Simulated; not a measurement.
# SiC (Moissanite 3C) (F-43m): further runs

Aim: see how the results for SiC (Moissanite 3C) move with the level of theory and the settings. Levels: PBE, LDA, BLYP+D3(BJ), BLYP+D4. Tasks: single point, relaxation of cell and atoms.

Everything below comes from runs of the program. Logs are shortened: lines on timing, memory, paths and dates and some standing lists are left out, and cuts for length are marked.

**Measured values to compare with.**

From “Insight into the structural, elastic and electronic properties of a new orthorhombic 6O-SiC polytype”, 2020, pmc:7200658, for a bulk crystal of SiC: band gap 2.4 eV (indirect).

The results are compared with them further down.

**1. Starting point**

It takes space group F-43m (No. 216, cubic). Conventional cell: a = 4.358 Å, b = 4.358 Å, c = 4.358 Å, α = 90.00°, β = 90.00°, γ = 90.00°. Around Si (site symmetry -43m) lie 4 C at 1.89 Å. Around C (site symmetry -43m) lie 4 Si at 1.89 Å.

**2. Single point, PBE**

input.yaml

```yaml
crystal:
  lattice:
    - [0.0, 2.179, 2.179]
    - [2.179, 0.0, 2.179]
    - [2.179, 2.179, 0.0]
  atoms:
    - { symbol: Si, position: [0.0, 0.0, 0.0] }
    - { symbol: C, position: [0.75, 0.75, 0.75] }
hamiltonian:
  xc: pbe
  pseudopotentials: { kind: paw }
kpoints:
  mp_grid: { grid: [10, 10, 10] }
scf:
  occupations: { method: gaussian, width: 0.011 }
output:
  forces: true
  stress: true
  eigenvalues: true
```

Potentials or basis: built-in PAW.

Run with:

```
dft run input.yaml --threads 2 --pin off --max-ram 5632MiB --backend cpu --events-out ev --progress --plain --runs-dir out
```

What it wrote:

```text
Warning: RAYON_NUM_THREADS=2 ignored (pool sized by the plan → 2); use --threads N
Engine: dft, x86_64-unknown-linux-gnu
Pseudopotentials: kind: paw
Pseudopotential: Si, paw, valence charge 4, recommended cutoff 420 eV (normal), Si.paw
Pseudopotential: C, paw, valence charge 4, recommended cutoff 420 eV (normal), C.paw
Functional definition: PBE
  parameter kappa = 0.804
  parameter beta = 0.06672455060314922
  exchange = pbe_x(kappa = kappa, mu = beta*pi^2/3)
  correlation = pbe_c(beta = beta)
Crystal: 2 atoms, lattice volume = 20.692 Å³
Basis set: ecut = 420 eV, 411 PW (Γ), exchange–correlation on 48×48×48 points (8 copies of the dense FFT grid, shifted against one another)
Bands: 8, of which v1, the nominal top of the filled ones, is band 4 counted from 1 (3 counted from 0)
Symmetry: 24 space group operations
Space group: F-43m (ITA 216), of the structure as read, at distance tolerance 2.7e-5 Å
k-points: 47 of 1000 (time reversal used)
Non-local potential: Si, projectors of the file, l = 0: 2, l = 1: 2, l = 2: 2
Non-local potential: C, projectors of the file, l = 0: 2, l = 1: 2, l = 2: 1
PAW form: soft (Blöchl's): semilocal exchange-correlation on the pseudo side does not see the compensation charge
PAW one-centre angular grid: Si, 110 points (default); XC on 64 Gauss nodes
PAW one-centre angular grid: C, 110 points (default); XC on 64 Gauss nodes
Initial density: superposition of atomic densities (neutral atoms: chi_scale 0, normalization atom), corrected by the library's trained network
Initial wavefunctions: pseudopotential atomic-orbital guess
Functional: x = pbe(κ = 0.804, μ = 0.2195149727645171), c = pbe(β = 0.06672455060314922)
SCF iter   1: F=—  HF=-887.156963 eV  |F-HF|=—  |Δ(HF+E_count)|=         —  Δρ=2.26e-3  dr2=1.09e-3  ethr=1.77e-3  ⟨swp⟩=6.1  Hψ=3210  notcnv=0
preconditioner: auto → none  [insulator: Δε(μ)=1.336 eV  Ē_g=14.040 eV  σ=0.011 eV  W_gap=1.00  n_scr=0 (ndim 8)  ℏωp=23.1 eV  f_vac=0.000  D(μ)=0.00/eV (n_scr^D=0)  ε∞_Penn≈3.7]
SCF iter   2: F=—  HF=-887.156951 eV  |F-HF|=—  |Δ(HF+E_count)|=   1.18e-5  Δρ=8.43e-4  dr2=9.22e-5  ethr=1.36e-5  ⟨swp⟩=2.4  Hψ=1069  notcnv=0
SCF iter   3: F=—  HF=-887.156961 eV  |F-HF|=—  |Δ(HF+E_count)|=   9.97e-6  Δρ=3.59e-4  dr2=6.50e-6  ethr=1.15e-6  ⟨swp⟩=2.6  Hψ=562  notcnv=0
SCF iter   4: F=—  HF=-887.156988 eV  |F-HF|=—  |Δ(HF+E_count)|=   2.65e-5  Δρ=4.17e-5  dr2=3.07e-7  ethr=8.12e-8  ⟨swp⟩=2.1  Hψ=577  notcnv=0
iter 5 did not close the SCF: its close was put off for the readings that it lacked (scf_convergence_deferred on its scf_iter line)
SCF iter   5: F=-887.156988 eV  HF=-887.156988 eV  |F-HF|=1.89e-9  |Δ(HF+E_count)|=   1.60e-7  Δρ=2.96e-6  dr2=7.45e-10  ethr=3.84e-9  ⟨swp⟩=2.2  Hψ=554  notcnv=0
SCF iter   6: F=-887.156988 eV  HF=-887.156988 eV  |F-HF|=3.16e-11  |Δ(HF+E_count)|=   1.79e-9  Δρ=3.18e-7  dr2=9.20e-12  ethr=9.31e-12  ⟨swp⟩=1.5  Hψ=1125  notcnv=0
SCF 1 converged in 6 iterations: F = -887.156988 eV  dr2 = 9.20e-12
SCF converged after 6 iterations
Free energy (F): -887.156988 eV
Harris-Foulkes:  -887.156988 eV  (|F-HF|=3.16e-11)
Internal energy: -887.156988 eV  (E = F + TS)
E sigma→0 (E₀):  -887.156988 eV
Fermi energy:    10.159343 eV
--- Per-component energies (eV) ---
  E_band       = 28.694762
  E_kinetic    = 135.723460
  E_local      = -104.408717  (includes V_loc(G=0)·N_el)
  E_nonlocal   = 51.849445
  E_hartree    = 32.057423
  E_xc         = -105.503256
  E_vxc        = -109.369885  (∫ρ·V_xc dr)
  E_paw        = -612.091573  (= ΣΔE_a)
  E_vpaw       = -9.214387  (= ΣTr[D̂ρ^β])
  E_aug_tail   = 0.000011  (compensation charges beyond the density's cutoff)
  E_ewald      = -284.783780
  E_smearing   = -0.000000  (= −TS)
  E_closure    = 0.000000  (closes the sum)
  Σ components = -887.156988   (vs F -887.156988, Δ=0.00e0)
--- Forces (eV/Å), atoms counted from 1 ---
  atom   1  Si    -0.00000000    -0.00000000     0.00000000
  atom   2  C      0.00000000    -0.00000000     0.00000000
  max |Σ_I F_I| component: 7.40e-17 eV/Å
--- Stress (GPa, compression-positive) ---
        3.270199      -0.000000       0.000000
        0.000000       3.270199       0.000000
        0.000000       0.000000       3.270199
  P = ⅓ Tr σ = 3.2702 GPa (32.702 kbar)
--- Band table (eV; the first three rows and the last of 47) ---
  k-point 0: bands = ["-5.9243", "9.4796", "9.4796", "9.4796", "15.6933", "16.7893", "16.7893", "16.7893"]
  k-point 1: bands = ["-5.7288", "8.4712", "9.3460", "9.3460", "15.9607", "17.0320", "17.0320", "17.0581"]
  k-point 2: bands = ["-5.1514", "6.3515", "9.0392", "9.0392", "15.6774", "17.3902", "17.3902", "18.2526"]
  k-point 46: bands = ["-0.6988", "2.3441", "4.6856", "4.9084", "14.1642", "17.5362", "19.5053", "20.6798"]
```

Run time: 1.3 s. Hardware: 2 threads of Intel Xeon at 2.70GHz, shared host; peak memory 0.29 GiB.

Results:

```
Free energy            : -887.1570 eV
Pressure               : 3.3 GPa
Band gap on the k mesh : 1.36 eV, indirect (least direct gap 4.55 eV)
```

**3. Relaxation of cell and atoms, PBE**

input.yaml, as its differences from that of step 2:

```diff
@@ -14,3 +14,3 @@
 scf:
-  occupations: { method: gaussian, width: 0.011 }
+  occupations: { method: fermi_dirac, width: 0.05 }
 output:
@@ -18,2 +18,5 @@
   stress: true
-  eigenvalues: true
+relax:
+  f_tol: 0.01
+  max_steps: 40
+  cell: { stress_tol: 0.05 }
```

Potentials or basis: built-in PAW.

Run with:

```
dft run input.yaml --threads 2 --pin off --max-ram 5632MiB --backend cpu --events-out ev --progress --plain --runs-dir out
```

It took 5.2 s on 2 threads of Intel Xeon at 2.70GHz, shared host; peak memory 0.31 GiB.

The run converged. Its results:

```yaml
Free_energy: -887.1602 eV
Relaxed_volume: 10.50 Å³/atom
Relaxed_cell: a = 3.097 Å, b = 3.097 Å, c = 3.097 Å, α = 60.00°, β = 60.00°, γ = 60.00°
Space_group_after_relaxing_to_0.05_Å: F-43m (No. 216)
Energy_gained_by_relaxing: 1.6 meV/atom
Ionic_steps: 6
Pressure_after_relaxing: 0.0 GPa
Band_gap_on_the_k_mesh: 1.37 eV
```

Step by step:
```
step  energy change (eV)  largest force (eV/Å)  volume (Å³)
   1              0.0000                0.0000        20.69
   2             -0.0021                0.0000        20.85
   3             -0.0026                0.0000        21.00
   4             -0.0032                0.0000        21.00
   5             -0.0031                0.0000        21.00
   6             -0.0032                0.0000        21.00
```

Final structure:
```cif
data_structure
_symmetry_space_group_name_H-M 'P 1'
_symmetry_Int_Tables_number 1
_cell_length_a 3.0969
_cell_length_b 3.0969
_cell_length_c 3.0969
_cell_angle_alpha 60.000
_cell_angle_beta 60.000
_cell_angle_gamma 60.000
_cell_volume 21.00
loop_
_atom_site_label
_atom_site_type_symbol
_atom_site_fract_x
_atom_site_fract_y
_atom_site_fract_z
_atom_site_occupancy
Si1 Si 0.00000 0.00000 0.00000 1
C1 C 0.75000 0.75000 0.75000 1
```

Caveat: the plane-wave basis is chosen anew once the cell has moved, so the energies of steps on either side of that aren't comparable. Zero-point motion and thermal expansion aren't in these numbers.

**4. Relaxation of cell and atoms, LDA**

input.yaml, as its differences from that of step 3:

```diff
@@ -9,3 +9,3 @@
 hamiltonian:
-  xc: pbe
+  xc: lda
   pseudopotentials: { kind: paw }
```

Run with:

```
dft run input.yaml --threads 2 --pin off --max-ram 5632MiB --backend cpu --events-out ev --progress --plain --runs-dir out
```

It took 5.8 s on 2 threads of Intel Xeon at 2.70GHz, shared host; peak memory 0.31 GiB.

Results (log left out):

```
Free energy                            : -852.2006 eV
Relaxed volume                         : 10.14 Å³/atom
Relaxed cell                           : a = 3.061 Å, b = 3.061 Å, c = 3.061 Å, α = 60.00°, β = 60.00°, γ = 60.00°
Space group after relaxing (to 0.05 Å) : F-43m (No. 216)
Energy gained by relaxing              : 2.9 meV/atom
Ionic steps                            : 7
Pressure after relaxing                : 0.0 GPa
Band gap on the k mesh                 : 1.30 eV
```

Step by step:
```tsv
step	energy change (eV)	largest force (eV/Å)	volume (Å³)
1	0.0000	0.0000	20.69
2	-0.0050	0.0000	20.47
3	-0.0067	0.0000	20.28
4	-0.0067	0.0000	20.29
5	-0.0057	0.0000	20.29
6	-0.0057	0.0000	20.28
7	-0.0057	0.0000	20.28
```

Final structure:
```yaml
crystal:
  lattice:
    - [0.00000, 2.16448, 2.16448]
    - [2.16448, 0.00000, 2.16448]
    - [2.16448, 2.16448, 0.00000]
  atoms:
    - { symbol: Si, position: [0.00000, 0.00000, 0.00000] }
    - { symbol: C, position: [0.75000, 0.75000, 0.75000] }
```

Caveat: the plane-wave basis is chosen anew once the cell has moved, so the energies of steps on either side of that aren't comparable; the pressure holds a Pulay correction of +0.4 GPa for the finite cutoff; the PAW data sets come from PBE, with cores solved anew for the run's functional, which leaves a small shift of forces and pressure. A k mesh can miss the band edges.

**5. Relaxation of cell and atoms, BLYP+D3(BJ)**

input.yaml, as its differences from that of step 4:

```diff
@@ -9,4 +9,5 @@
 hamiltonian:
-  xc: lda
+  xc: blyp
   pseudopotentials: { kind: paw }
+  dispersion: d3bj
 kpoints:
```

Potentials or basis: built-in PAW.

Run with:

```
dft run input.yaml --threads 2 --pin off --max-ram 5632MiB --backend cpu --events-out ev --progress --plain --runs-dir out
```

What it wrote:

```text
Warning: RAYON_NUM_THREADS=2 ignored (pool sized by the plan → 2); use --threads N
Engine: dft, x86_64-unknown-linux-gnu
Pseudopotentials: kind: paw
Pseudopotential: Si, paw, valence charge 4, recommended cutoff 420 eV (normal), Si.paw
Pseudopotential: C, paw, valence charge 4, recommended cutoff 420 eV (normal), C.paw
Functional definition: BLYP
  parameter beta = 0.0042
  parameter a = 0.04918
  parameter b = 0.132
  parameter c = 0.2533
  parameter d = 0.349
  exchange = b88_x(beta = beta)
  correlation = lyp_c(a = a, b = b, c = c, d = d)
Crystal: 2 atoms, lattice volume = 20.692 Å³
Basis set: ecut = 420 eV, 411 PW (Γ), exchange–correlation on 48×48×48 points (8 copies of the dense FFT grid, shifted against one another)
Bands: 8, of which v1, the nominal top of the filled ones, is band 4 counted from 1 (3 counted from 0)
Symmetry: 24 space group operations
Space group: F-43m (ITA 216), of the structure as read, at distance tolerance 2.7e-5 Å
k-points: 47 of 1000 (time reversal used)
Non-local potential: Si, projectors of the file, l = 0: 2, l = 1: 2, l = 2: 2
Non-local potential: C, projectors of the file, l = 0: 2, l = 1: 2, l = 2: 1
[... 53 lines left out ...]
E sigma→0 (E₀):  -892.814806 eV
Fermi energy:    10.864144 eV
--- Per-component energies (eV) ---
  E_band       = 33.293905
  E_kinetic    = 137.784645
  E_local      = -107.809478  (includes V_loc(G=0)·N_el)
  E_nonlocal   = 53.813811
  E_hartree    = 33.300492
  E_xc         = -103.820299
  E_vxc        = -106.915459  (∫ρ·V_xc dr)
  E_paw        = -619.053505  (= ΣΔE_a)
  E_vpaw       = -10.180613  (= ΣTr[D̂ρ^β])
  E_aug_tail   = 0.000016  (compensation charges beyond the density's cutoff)
  E_ewald      = -285.742725
  E_disp       = -1.303864  (pairwise vdW)
  E_core_change = 0.016102  (= ΣΔE_core)
  E_smearing   = -0.000000  (= −TS)
  E_closure    = 0.000000  (closes the sum)
  Σ components = -892.814806   (vs F -892.814806, Δ=0.00e0)
--- Forces (eV/Å), atoms counted from 1 ---
  atom   1  Si    -0.00000000     0.00000000     0.00000000
  atom   2  C      0.00000000    -0.00000000    -0.00000000
  max |Σ_I F_I| component: 5.55e-17 eV/Å
--- Stress (GPa, compression-positive) ---
       -0.022383       0.000000      -0.000000
        0.000000      -0.022383       0.000000
       -0.000000       0.000000      -0.022383
  P = ⅓ Tr σ = -0.0224 GPa (-0.224 kbar)
--- Relaxed structure (3 steps of the walk, 3 accepted, 1 SCFs on fresh bases) ---
  F+E_penalty+E_count = -892.81480551 eV   max|allowed force component| = 2.128e-16 eV/Å   (the final SCF, on the basis selected at the relaxed cell)
  cell:  # Å, volume = 20.4843 Å³
    - [1.4040138406267772e-33, 2.171687331425657, 2.171687331425657]
    - [2.171687331425657, 1.0190744065791177e-34, 2.171687331425657]
    - [2.171687331425657, 2.171687331425657, -5.322275318735475e-34]
  atoms:
    - { symbol: Si, position: [8.102045811633626e-35, -1.767719086174609e-34, -5.345529420184391e-51] }
    - { symbol: C, position: [0.7500000000000001, 0.7500000000000001, 0.7500000000000001] }
```

Wall time 3.4 s (2 threads of Intel Xeon at 2.70GHz, shared host); peak memory 0.32 GiB.

Results:

```yaml
Free_energy: -892.8148 eV
Relaxed_volume: 10.24 Å³/atom
Relaxed_cell: a = 3.071 Å, b = 3.071 Å, c = 3.071 Å, α = 60.00°, β = 60.00°, γ = 60.00°
Space_group_after_relaxing_to_0.05_Å: F-43m (No. 216)
Energy_gained_by_relaxing: 0.7 meV/atom
Ionic_steps: 4
Pressure_after_relaxing: 0.0 GPa
Band_gap_on_the_k_mesh: 1.69 eV
```

Step by step:
```csv
step,energy change (eV),largest force (eV/Å),volume (Å³)
1,0.0000,0.0000,20.69
2,-0.0013,0.0000,20.59
3,-0.0019,0.0000,20.48
4,-0.0014,0.0000,20.48
```

Final structure:
```
CELL_PARAMETERS angstrom
0.00000 2.17169 2.17169
2.17169 0.00000 2.17169
2.17169 2.17169 0.00000
ATOMIC_POSITIONS crystal
Si 0.00000 0.00000 0.00000
C 0.75000 0.75000 0.75000
```

Caveat: the plane-wave basis is chosen anew once the cell has moved, so the energies of steps on either side of that aren't comparable; the pressure holds a Pulay correction of +0.4 GPa for the finite cutoff; the PAW data sets come from PBE, with cores solved anew for the run's functional, which leaves a small shift of forces and pressure. A k mesh can miss the band edges.

**6. Relaxation of cell and atoms, BLYP+D4**

input.yaml, as its differences from that of step 5:

```diff
@@ -11,3 +11,3 @@
   pseudopotentials: { kind: paw }
-  dispersion: d3bj
+  dispersion: d4
 kpoints:
```

Potentials or basis: built-in PAW.

Run with:

```
dft run input.yaml --threads 2 --pin off --max-ram 5632MiB --backend cpu --events-out ev --progress --plain --runs-dir out
```

Wall time 4.9 s (2 threads of Intel Xeon at 2.70GHz, shared host); peak memory 0.32 GiB.

The run converged. Its results:

```yaml
Free_energy: -892.8047 eV
Relaxed_volume: 10.30 Å³/atom
Relaxed_cell: a = 3.077 Å, b = 3.077 Å, c = 3.077 Å, α = 60.00°, β = 60.00°, γ = 60.00°
Space_group_after_relaxing_to_0.05_Å: F-43m (No. 216)
Energy_gained_by_relaxing: 0.1 meV/atom
Ionic_steps: 4
Pressure_after_relaxing: 0.0 GPa
Band_gap_on_the_k_mesh: 1.70 eV
```

The path:
```csv
step,energy change (eV),largest force (eV/Å),volume (Å³)
1,0.0000,0.0000,20.69
2,-0.0003,0.0000,20.65
3,-0.0004,0.0000,20.60
4,-0.0002,0.0000,20.60
```

Final structure:
```xyz
2
Lattice="0.0000 2.1759 2.1759 2.1759 0.0000 2.1759 2.1759 2.1759 0.0000" Properties=species:S:1:pos:R:3 pbc="T T T"
Si    0.0000    0.0000    0.0000
C     3.2639    3.2639    3.2639
```

Caveat: the plane-wave basis is chosen anew once the cell has moved, so the energies of steps on either side of that aren't comparable; the pressure holds a Pulay correction of +0.4 GPa for the finite cutoff; the PAW data sets come from PBE, with cores solved anew for the run's functional, which leaves a small shift of forces and pressure. A hybrid or GW would open this gap; BLYP tends to underestimate it.

**7. Summary**

```tsv
task	level	cell	smearing	gap on the mesh (eV)	pressure (GPa)	relaxed volume (Å³/atom)
single point	PBE	as given	gaussian 0.011 eV	1.36	3.3	-
relaxation of cell and atoms	PBE	relaxed	fermi-dirac 0.05 eV	1.37	0.0	10.50
relaxation of cell and atoms	LDA	relaxed	fermi-dirac 0.05 eV	1.30	0.0	10.14
relaxation of cell and atoms	BLYP+D3(BJ)	relaxed	fermi-dirac 0.05 eV	1.69	0.0	10.24
relaxation of cell and atoms	BLYP+D4	relaxed	fermi-dirac 0.05 eV	1.70	0.0	10.30
```

Alike in all rows: potentials or basis built-in PAW; no spin polarisation; k mesh 10 × 10 × 10; cutoff (eV) 420.

Caveats: the plane-wave basis is chosen anew once the cell has moved, so the energies of steps on either side of that aren't comparable (some runs); the PAW data sets come from PBE, with cores solved anew for the run's functional, which leaves a small shift of forces and pressure (some runs).

Absolute energies hang on the potentials; compare differences alone.

**8. Against experiment**

Step 2. Against the measured gap of SiC, 2.4 eV (indirect; quoted in “Insight into the structural, elastic and electronic properties of a new orthorhombic 6O-SiC polytype”, 2020, pmc:7200658), the calculated 1.36 eV is off by -1.04 eV. The value is that of PBE on a finite k mesh, which can miss the band edges, without temperature or zero-point motion. Semilocal functionals fall short of measured gaps as a rule.
